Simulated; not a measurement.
Input and command of a calculation (plane waves; scalar-relativistic PAW potentials unless the input names others):

```yaml
crystal:
  lattice:
    - [3.2803346591, 0.0, 0.0]
    - [0.0, 3.2803346591, 0.0]
    - [0.0, 0.0, 3.2803346591]
  atoms:
    - { symbol: Hf, position: [0.0, 0.0, 0.0] }
    - { symbol: Ru, position: [0.5, 0.5, 0.5] }
basis:
  ecutwfc: 420
kpoints:
  mp_grid: { grid: [1, 1, 1] }
hamiltonian:
  xc: pbe
scf:
  occupations: { method: gaussian, width: 0.1 }
  max_iter: 50
output:
  forces: true
  eigenvalues: true
  stress: true
```

```bash
dft run input.yaml --threads 1 --pin off --max-ram 2560MiB --backend cpu --events-out ev --progress --plain --runs-dir out
```

Abridged log:
```
Pseudopotentials: kind: paw
Pseudopotential: Hf, paw, valence charge 26, recommended cutoff 420 eV (normal)
Pseudopotential: Ru, paw, valence charge 16, recommended cutoff 420 eV (normal)
Functional definition: PBE
Crystal: 2 atoms, lattice volume = 35.298 Å³
Basis set: ecut = 420 eV, 739 PW (Γ), exchange–correlation on 48×48×48 points (8 copies of the dense FFT grid, shifted against one another)
Bands: 26, of which v1, the nominal top of the filled ones, is band 21 counted from 1 (20 counted from 0)
Symmetry: 48 space group operations
Space group: Pm-3m (ITA 221), of the structure as read, at distance tolerance 3.3e-5 Å
k-points: 1
Initial density: superposition of atomic densities (neutral atoms: chi_scale 0, normalization atom), corrected by the library's trained network
Initial wavefunctions: pseudopotential atomic-orbital guess
Functional: x = pbe(κ = 0.804, μ = 0.21951497), c = pbe(β = 0.06672455)
SCF iter   1: F=—  HF=-21609.665745 eV  |F-HF|=—  |Δ(HF+E_count)|=         —  Δρ=5.51e-2  dr2=9.87e-1  ethr=1.77e-3  ⟨swp⟩=7.0  Hψ=122  notcnv=0
SCF iter   2: F=—  HF=-21609.536123 eV  |F-HF|=—  |Δ(HF+E_count)|=   1.30e-1  Δρ=2.77e-2  dr2=2.02e-1  ethr=1.77e-3  ⟨swp⟩=3.0  Hψ=60  notcnv=0  defer=1
SCF iter   3: F=—  HF=-21609.507004 eV  |F-HF|=—  |Δ(HF+E_count)|=   2.91e-2  Δρ=5.06e-3  dr2=5.63e-3  ethr=4.82e-4  ⟨swp⟩=2.0  Hψ=49  notcnv=0  defer=1
SCF iter   4: F=—  HF=-21609.507518 eV  |F-HF|=—  |Δ(HF+E_count)|=   5.15e-4  Δρ=8.87e-4  dr2=1.62e-4  ethr=1.34e-5  ⟨swp⟩=2.0  Hψ=43  notcnv=0  defer=1
SCF iter   5: F=—  HF=-21609.507582 eV  |F-HF|=—  |Δ(HF+E_count)|=   6.37e-5  Δρ=3.64e-4  dr2=4.61e-5  ethr=3.85e-7  ⟨swp⟩=4.0  Hψ=62  notcnv=0  defer=1
SCF iter   6: F=—  HF=-21609.507494 eV  |F-HF|=—  |Δ(HF+E_count)|=   8.84e-5  Δρ=1.19e-4  dr2=2.52e-6  ethr=1.10e-7  ⟨swp⟩=4.0  Hψ=63  notcnv=0  defer=1
SCF iter   7: F=—  HF=-21609.507505 eV  |F-HF|=—  |Δ(HF+E_count)|=   1.13e-5  Δρ=1.37e-5  dr2=3.64e-8  ethr=2.38e-10  ⟨swp⟩=13.0  Hψ=228  notcnv=0
SCF iter   8: F=-21609.507505 eV  HF=-21609.507505 eV  |F-HF|=2.49e-8  |Δ(HF+E_count)|=  7.42e-10  Δρ=6.05e-6  dr2=1.98e-8  ethr=8.68e-11  ⟨swp⟩=5.0  Hψ=99  notcnv=0
SCF 1 converged in 8 iterations: F = -21609.507505 eV  dr2 = 1.98e-8
SCF converged after 8 iterations
Free energy (F): -21609.507505 eV
Harris-Foulkes:  -21609.507505 eV  (|F-HF|=2.49e-8)
Internal energy: -21609.507505 eV  (E = F + TS)
E sigma→0 (E₀):  -21609.507505 eV
Fermi energy:    22.318413 eV
--- Forces (eV/Å), atoms counted from 1 ---
  atom   1  Hf     0.00000000     0.00000000     0.00000000
  atom   2  Ru     0.00000000     0.00000000     0.00000000
--- Stress (GPa, compression-positive) ---
      -44.880019       0.000000       0.000000
        0.000000     -44.880019       0.000000
        0.000000       0.000000     -44.880019
  P = ⅓ Tr σ = -44.8800 GPa (-448.800 kbar)
```

Problem. Find the fault.

Solution. The fault is one k-point for a small cell (kpoints.mp_grid.grid: [14, 14, 14] → [1, 1, 1], the first being the value of the sound run). Setting it back cures it. The run converged all the same, with an energy at zero smearing 4.0 eV/atom below the reference's, pressure -44.88 GPa, largest force 0.000 eV/Å, gap on the mesh 3.32 eV, so convergence alone doesn't show that an input is right. A reference run from the same start on usual settings converged with pressure -5.45 GPa, largest force 0.000 eV/Å, no gap on the mesh.

It took 0.59 s on 1 thread of Arm Neoverse V1, on a shared host, peak memory 0.26 GiB.